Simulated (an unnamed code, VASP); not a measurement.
Two plane-wave programs on TiSe2

The input INCAR:

```
PREC     = Accurate       # precision mode
ENCUT    = 600            # plane-wave cutoff, eV
EDIFF    = 1E-7           # SCF threshold, eV
ISMEAR   = -1             # smearing method
SIGMA    = 0.05           # smearing width, eV
LREAL    = F              # projectors in reciprocal space
LASPH    = T              # aspherical terms in the spheres
NELM     = 60             # most SCF steps
ALGO     = Normal         # electronic algorithm
ISIF     = 3              # what is computed and relaxed
LWAVE    = F              # write WAVECAR
LCHARG   = F              # write CHGCAR
GGA      = RE             # functional
IVDW     = 13             # dispersion correction
IBRION   = 2              # ionic algorithm
NSW      = 40             # ionic steps
EDIFFG   = -0.01          # ionic threshold
```

The input KPOINTS:

```
Automatic mesh
0
Gamma
  9 9 5
```

File POSCAR:

```
TiSe2
1.0
    3.5360000000      0.0000000000      0.0000000000
   -1.7680000000      3.0622658278      0.0000000000
    0.0000000000      0.0000000000      6.0040000000
Se Ti
2 1
Direct
    0.6666666667      0.3333333333      0.7448000000
    0.3333333333      0.6666666667      0.2552000000
    0.0000000000      0.0000000000      0.0000000000
```

The input input.yaml:

```yaml
crystal:
  lattice:
    - [3.536, 0.0, 0.0]
    - [-1.768, 3.0622658278, 0.0]
    - [0.0, 0.0, 6.004]
  atoms:
    - { symbol: Se, position: [0.6666666667, 0.3333333333, 0.7448] }
    - { symbol: Se, position: [0.3333333333, 0.6666666667, 0.2552] }
    - { symbol: Ti, position: [0.0, 0.0, 0.0] }
hamiltonian:
  xc: revpbe
  pseudopotentials: { kind: paw }
  dispersion: d4
kpoints:
  mp_grid: { grid: [9, 9, 5] }
scf:
  occupations: { method: fermi_dirac, width: 0.05 }
output:
  forces: true
  stress: true
  write_density: true
  write_potential: true
  elf: true
  volumetric_format: npy
relax:
  f_tol: 0.01
  max_steps: 40
  cell: { stress_tol: 0.05 }
```

Alike in both runs: task relaxation of cell and atoms; functional revPBE; dispersion D4; k mesh 9 × 9 × 5; occupations fermi-dirac, width 0.05 eV; no spin polarisation.

```csv
,VASP,unnamed code
version,VASP 6.6.1,unnamed code
potentials or method,"VASP PAW PBE potentials, release 64 (Se, Ti_sv)",unnamed-code PAW
plane-wave cutoff (eV),600,420
valence electrons in the cell,24,44
```

```csv
,VASP,unnamed code,unnamed code less VASP
"gap on the k mesh at the Fermi level, each at its own relaxed structure (eV)",none,none,-
relaxed volume (Å³/atom),20.69,20.70,+0.014
relaxed cell length with the largest relative difference (Å),5.873,5.877,+0.0043
energy change over the relaxation (meV/atom),-6,-6,+0.1
```

A gap of «none» marks a metal or a gap that the smearing closes. The two sets of potentials don't hold the same shells in valence.

Caveats: the PAW data sets were made with another functional, which shifts forces and pressure a little (VASP); the plane-wave basis is chosen anew once the cell has moved, so the energies of steps on either side of that aren't comparable (unnamed code); the PAW data sets come from PBE, with cores solved anew for the run's functional, which leaves a small shift of forces and pressure (unnamed code).

Cost of the runs:

|  | VASP | unnamed code |
| --- | --- | --- |
| wall time | not given | 43 s |
| run on | 1 core | 2 threads |
| processor | Intel Xeon 6975P-C (Granite Rapids) | Intel Xeon at 2.5 GHz (Skylake/Cascade Lake) |
| launch command | `mpirun -np 1 vasp_std > vasp.out` | `dft run input.yaml --threads 2 --pin off --max-ram 5632MiB --backend cpu --events-out ev --progress --plain --runs-dir out` |

Each time is that of a single run on a shared host, so it is rough. The unnamed code's time covers its whole relaxation, of 6 steps. The unnamed code was a development build. These times show the scale of the cost.
